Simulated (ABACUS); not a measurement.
# HfS2 (P-3m1) in ABACUS: convergence with smearing sigma

Aim: find how far smearing sigma must go before the results for HfS2 settle, at r2SCAN. This setting moves, with any that are tied to it; all else stays.

All numbers are computed with ABACUS 3.10.1; they aren't measurements. Logs are shortened: lines on timing, memory, paths and dates and some standing lists are left out, and cuts for length are marked.

## 1. The structure

Symmetry: P-3m1, No. 164, trigonal system. The conventional cell has a = 3.640 Å, b = 3.640 Å, c = 6.056 Å, α = 90.00°, β = 90.00°, γ = 120.00°. Hf (site symmetry -3m) has 6 S at 2.54 Å as nearest neighbours. S (site symmetry 3m) has 3 Hf at 2.54 Å as nearest neighbours.

The cell is a database's computed one.

## 2. With smearing sigma 0.02 Ry

File INPUT:

```
INPUT_PARAMETERS
suffix              HfS2
calculation         scf
basis_type          pw
pseudo_dir          ./
symmetry            1
dft_functional      MGGA_X_R2SCAN+MGGA_C_R2SCAN
ecutwfc             67
pseudo_rcut         10
nspin               1
nbands              16
ks_solver           dav
smearing_method     mv
smearing_sigma      0.02
scf_thr             1e-08
scf_nmax            100
mixing_type         broyden
mixing_beta         0.7
cal_force           1
cal_stress          0
mixing_tau          1
kpar                4
```

File STRU:

```
ATOMIC_SPECIES
Hf 178.4900 Hf.upf
S 32.0600 S.upf

LATTICE_CONSTANT
1.8897261246

LATTICE_VECTORS
3.6396641800 0.0000000000 0.0000000000
-1.8198320900 3.1520416411 0.0000000000
0.0000000000 0.0000000000 6.0555624700

ATOMIC_POSITIONS
Direct

Hf
0.0
1
0.0000000000 0.0000000000 0.0000000000 1 1 1

S
0.0
2
0.3333333333 0.6666666667 0.2360479500 1 1 1
0.6666666667 0.3333333333 0.7639520500 1 1 1
```

File KPT:

```
K_POINTS
0
Gamma
5 5 3 0 0 0
```

Potentials or basis: PseudoDojo NC SR 0.5 PBE standard, plane waves.

Started as:

```console
> OMP_NUM_THREADS=1 mpirun -np 4 abacus > log
```

running log:

```text
ABACUS v3.10.1

               Atomic-orbital Based Ab-initio Computation at UStc

 ------------------------------------------------------------------------------------

 READING GENERAL INFORMATION
                           global_out_dir = OUT.HfS2/
                           global_in_card = INPUT
                               pseudo_dir = ./
[... 8 lines left out ...]

 READING ATOM TYPE 1
                               atom label = Hf
                      L=0, number of zeta = 1
                      L=1, number of zeta = 1
                      L=2, number of zeta = 1
             number of atom for this type = 1

 READING ATOM TYPE 2
                               atom label = S
                      L=0, number of zeta = 1
                      L=1, number of zeta = 1
                      L=2, number of zeta = 1
             number of atom for this type = 2

                        TOTAL ATOM NUMBER = 3
DIRECT COORDINATES
    atom                   x                   y                   z     mag                  vx                  vy                  vz
taud_Hf1            0.0000000000        0.0000000000        0.0000000000  0.0000        0.0000000000        0.0000000000        0.0000000000
taud_S1            0.3333333333        0.6666666667        0.2360479500  0.0000        0.0000000000        0.0000000000        0.0000000000
taud_S2            0.6666666667        0.3333333333        0.7639520500  0.0000        0.0000000000        0.0000000000        0.0000000000

                          Volume (Bohr^3) = 468.818
                             Volume (A^3) = 69.4716

 Lattice vectors: (Cartesian coordinate: in unit of a_0)
             +3.63966                  +0                  +0
             -1.81983            +3.15204                  +0
[... 234 lines left out ...]
 Notice: Threshold on eigenvalues was too large.
 hsover_error=0.24 > DRHO=0.197196
 Origin diag ethr = 0.01
 New diag ethr = 0.00082165

 Density error is 0.199313468422
                          Error Threshold = 0.000821650297568
----------------------------------------------------------
     Energy           Rydberg                 eV
----------------------------------------------------------
 E_KohnSham     -159.6374776157      -2171.9793099214
 E_Harris       -160.2528258475      -2180.3515521277
 E_Fermi        0.4212944541         5.7320051109
----------------------------------------------------------
[... 75 lines left out ...]
 Density error is 1.69541058189e-09
                          Error Threshold = 2.7968368267e-09
----------------------------------------------------------
     Energy           Rydberg                 eV
----------------------------------------------------------
 E_KohnSham     -159.7005233345      -2172.8370909309
 E_KS(sigma->0) -159.7008725362      -2172.8418420636
 E_Harris       -159.7001894433      -2172.8325481079
 E_band         -17.9195369453       -243.8078079775
 E_one_elec     -60.0843918825       -817.4900904665
 E_Hartree      37.2489788040        506.7983564163
 E_xc           -43.7490681830       -595.2366094795
 E_Ewald        -93.1167404764       -1266.9182496666
 E_entropy(-TS) 0.0006984034         0.0095022653
 E_descf        0.0000000000         0.0000000000
 E_exx          0.0000000000         0.0000000000
 E_Fermi        0.4822537286         6.5613985907
----------------------------------------------------------

 charge density convergence is achieved
 final etot is -2172.8370909 eV
 EFERMI = 6.5613985907 eV

 STATE ENERGY(eV) AND OCCUPATIONS    NSPIN == 1
 1/3 kpoint (Cartesian) = 0.0000 0.0000 0.0000 (4331 pws)
       1       -57.6550      0.0266667
       2       -25.4112      0.0266667
       3       -25.3007      0.0266667
       4       -25.3007      0.0266667
       5       -7.17778      0.0266667
       6       -5.49072      0.0266667
[... 8 lines left out ...]
      15        9.47515        0.00000
      16        12.2993        0.00000
[... 23 lines left out ...]
       4       -25.3397       0.160000
       5       -6.00008       0.160000
       6       -5.57134       0.160000
[... 8 lines left out ...]
      15        10.8476        0.00000
      16        12.8899        0.00000

------------------------------------------------------------------------------------------
 TOTAL-FORCE (eV/Angstrom)
------------------------------------------------------------------------------------------
                       Hf1         0.0000000000         0.0000000000         0.0000000000
                        S1         0.0000000000         0.0000000000        -0.0166141224
                        S2         0.0000000000         0.0000000000         0.0166141224
------------------------------------------------------------------------------------------

 --------------------------------------------
 !FINAL_ETOT_IS -2172.8370909309219314 eV
 --------------------------------------------
```

stdout:

```text
ABACUS v3.10.1

               Atomic-orbital Based Ab-initio Computation at UStc

 dft_functional readin is: MGGA_X_R2SCAN+MGGA_C_R2SCAN
 dft_functional in pseudopot file is: PBE
[... 32 lines left out ...]
 START CHARGE      : atomic
 ITER       ETOT/eV          EDIFF/eV         DRHO         DKIN     TIME/s
 DA1     -2.17197931e+03   0.00000000e+00   1.9931e-01   2.8506e-01   2.11
 DA2     -2.17269254e+03  -7.13226822e-01   5.3236e-02   1.5094e-01   1.16
 DA3     -2.17284889e+03  -1.56352507e-01   8.6635e-03   3.1741e-02   1.12
 DA4     -2.17282378e+03   2.51122944e-02   2.5507e-04   1.0559e-02   1.04
 DA5     -2.17283310e+03  -9.32154326e-03   7.6445e-05   3.9384e-03   1.38
 DA6     -2.17283750e+03  -4.40486571e-03   2.6176e-06   4.2249e-04   0.97
 DA7     -2.17283711e+03   3.91780888e-04   6.7124e-07   1.7702e-04   1.35
 DA8     -2.17283709e+03   2.06529612e-05   1.6954e-09   6.8990e-05   1.13
```

Run time: 11 s. Hardware: 4 MPI ranks of Intel Xeon Platinum 8488C (Sapphire Rapids), shared host; peak memory 0.4 GiB.

The run converged, but runs of this kind are known to go wrong with this program or these potentials, so none of its numbers is taken as a property of the crystal.

Caveat: a meta-GGA on potentials with a model core is unreliable; the potentials were made for another functional, which shifts forces and pressure; spin-orbit coupling is left out, which moves the levels of the heavy elements; an odd mesh through Γ misses points on the zone boundary, where band edges often lie.

## 3. With smearing sigma 0.015 Ry

Edit INPUT of step 2 so:

```diff
@@ -13,3 +13,3 @@
 smearing_method     mv
-smearing_sigma      0.02
+smearing_sigma      0.015
 scf_thr             1e-08
```

STRU is that of step 2.

KPT is that of step 2.

Potentials or basis: PseudoDojo NC SR 0.5 PBE standard, plane waves.

Started as:

```console
> OMP_NUM_THREADS=1 mpirun -np 4 abacus > log
```

Run time: 11 s. Hardware: 4 MPI ranks of Intel Xeon Platinum 8488C (Sapphire Rapids), shared host; peak memory 0.44 GiB.

The run converged, but runs of this kind are known to go wrong with this program or these potentials, so none of its numbers is taken as a property of the crystal.

Caveat: a meta-GGA on potentials with a model core is unreliable; the potentials were made for another functional, which shifts forces and pressure; spin-orbit coupling is left out, which moves the levels of the heavy elements; an odd mesh through Γ misses points on the zone boundary, where band edges often lie.

## 4. With smearing sigma 0.01 Ry

Edit INPUT of step 3 so:

```diff
@@ -13,3 +13,3 @@
 smearing_method     mv
-smearing_sigma      0.015
+smearing_sigma      0.01
 scf_thr             1e-08
```

STRU is that of step 3.

KPT is that of step 3.

Started as:

```console
> OMP_NUM_THREADS=1 mpirun -np 4 abacus > log
```

It took 11 s on 4 MPI ranks of Intel Xeon Platinum 8488C (Sapphire Rapids), shared host; peak memory 0.44 GiB.

The run converged, but runs of this kind are known to go wrong with this program or these potentials, so none of its numbers is taken as a property of the crystal.

Caveat: a meta-GGA on potentials with a model core is unreliable; the potentials were made for another functional, which shifts forces and pressure; spin-orbit coupling is left out, which moves the levels of the heavy elements; an odd mesh through Γ misses points on the zone boundary, where band edges often lie.

## 5. With smearing sigma 0.007 Ry

Edit INPUT of step 4 so:

```diff
@@ -13,3 +13,3 @@
 smearing_method     mv
-smearing_sigma      0.01
+smearing_sigma      0.007
 scf_thr             1e-08
```

STRU is that of step 4.

KPT is that of step 4.

Started as:

```console
> OMP_NUM_THREADS=1 mpirun -np 4 abacus > log
```

Run time: 11 s. Hardware: 4 MPI ranks of Intel Xeon Platinum 8488C (Sapphire Rapids), shared host; peak memory 0.44 GiB.

The run converged, but runs of this kind are known to go wrong with this program or these potentials, so none of its numbers is taken as a property of the crystal.

Caveat: a meta-GGA on potentials with a model core is unreliable; the potentials were made for another functional, which shifts forces and pressure; spin-orbit coupling is left out, which moves the levels of the heavy elements; an odd mesh through Γ misses points on the zone boundary, where band edges often lie.

## 6. With smearing sigma 0.005 Ry

Edit INPUT of step 5 so:

```diff
@@ -13,3 +13,3 @@
 smearing_method     mv
-smearing_sigma      0.007
+smearing_sigma      0.005
 scf_thr             1e-08
```

STRU is that of step 5.

KPT is that of step 5.

Potentials or basis: PseudoDojo NC SR 0.5 PBE standard, plane waves.

Started as:

```console
> OMP_NUM_THREADS=1 mpirun -np 4 abacus > log
```

Run time: 12 s. Hardware: 4 MPI ranks of Intel Xeon Platinum 8488C (Sapphire Rapids), shared host; peak memory 0.44 GiB.

The run converged, but runs of this kind are known to go wrong with this program or these potentials, so none of its numbers is taken as a property of the crystal.

Caveat: a meta-GGA on potentials with a model core is unreliable; the potentials were made for another functional, which shifts forces and pressure; spin-orbit coupling is left out, which moves the levels of the heavy elements; an odd mesh through Γ misses points on the zone boundary, where band edges often lie.

## 7. With smearing sigma 0.003 Ry

Edit INPUT of step 6 so:

```diff
@@ -13,3 +13,3 @@
 smearing_method     mv
-smearing_sigma      0.005
+smearing_sigma      0.003
 scf_thr             1e-08
```

STRU is that of step 6.

KPT is that of step 6.

Started as:

```console
> OMP_NUM_THREADS=1 mpirun -np 4 abacus > log
```

Wall time 11 s (4 MPI ranks of Intel Xeon Platinum 8488C (Sapphire Rapids), shared host); peak memory 0.44 GiB.

The run converged, but runs of this kind are known to go wrong with this program or these potentials, so none of its numbers is taken as a property of the crystal.

Caveat: a meta-GGA on potentials with a model core is unreliable; the potentials were made for another functional, which shifts forces and pressure; spin-orbit coupling is left out, which moves the levels of the heavy elements; an odd mesh through Γ misses points on the zone boundary, where band edges often lie.

## 8. With smearing sigma 0.002 Ry

Edit INPUT of step 7 so:

```diff
@@ -13,3 +13,3 @@
 smearing_method     mv
-smearing_sigma      0.003
+smearing_sigma      0.002
 scf_thr             1e-08
```

STRU is that of step 7.

KPT is that of step 7.

Started as:

```console
> OMP_NUM_THREADS=1 mpirun -np 4 abacus > log
```

Wall time 11 s (4 MPI ranks of Intel Xeon Platinum 8488C (Sapphire Rapids), shared host); peak memory 0.44 GiB.

The run converged, but runs of this kind are known to go wrong with this program or these potentials, so none of its numbers is taken as a property of the crystal.

Caveat: a meta-GGA on potentials with a model core is unreliable; the potentials were made for another functional, which shifts forces and pressure; spin-orbit coupling is left out, which moves the levels of the heavy elements; an odd mesh through Γ misses points on the zone boundary, where band edges often lie.

## 9. With smearing sigma 0.001 Ry

Edit INPUT of step 8 so:

```diff
@@ -13,3 +13,3 @@
 smearing_method     mv
-smearing_sigma      0.002
+smearing_sigma      0.001
 scf_thr             1e-08
```

STRU is that of step 8.

KPT is that of step 8.

Potentials or basis: PseudoDojo NC SR 0.5 PBE standard, plane waves.

Started as:

```console
> OMP_NUM_THREADS=1 mpirun -np 4 abacus > log
```

Run time: 14 s. Hardware: 4 MPI ranks of Intel Xeon Platinum 8488C (Sapphire Rapids), shared host; peak memory 0.44 GiB.

The run converged, but runs of this kind are known to go wrong with this program or these potentials, so none of its numbers is taken as a property of the crystal.

Caveat: a meta-GGA on potentials with a model core is unreliable; the potentials were made for another functional, which shifts forces and pressure; spin-orbit coupling is left out, which moves the levels of the heavy elements; an odd mesh through Γ misses points on the zone boundary, where band edges often lie.

## 10. Result

```csv
smearing sigma,"energy less the tightest run, at zero smearing (meV/atom)",largest force (eV/Å),SCF cycles,CPU time (s)
0.02 Ry,0.94,0.017,8,44
0.015 Ry,0.73,0.016,8,44
0.01 Ry,0.34,0.013,8,45
0.007 Ry,0.04,0.010,8,45
0.005 Ry,-0.14,0.011,8,45
0.003 Ry,0.02,0.022,8,44
0.002 Ry,0.02,0.023,8,44
0.001 Ry,0.00,0.022,8,56
```

Against the tightest run, the energy stays within 1 meV/atom from 0.02 Ry on; the largest force stays within 0.005 eV/Å from 0.003 Ry on. The tightest run that finished is the yardstick and may itself not be fully converged.

Caveats: a meta-GGA on potentials with a model core is unreliable; the potentials were made for another functional, which shifts forces and pressure; spin-orbit coupling is left out, which moves the levels of the heavy elements; an odd mesh through Γ misses points on the zone boundary, where band edges often lie.
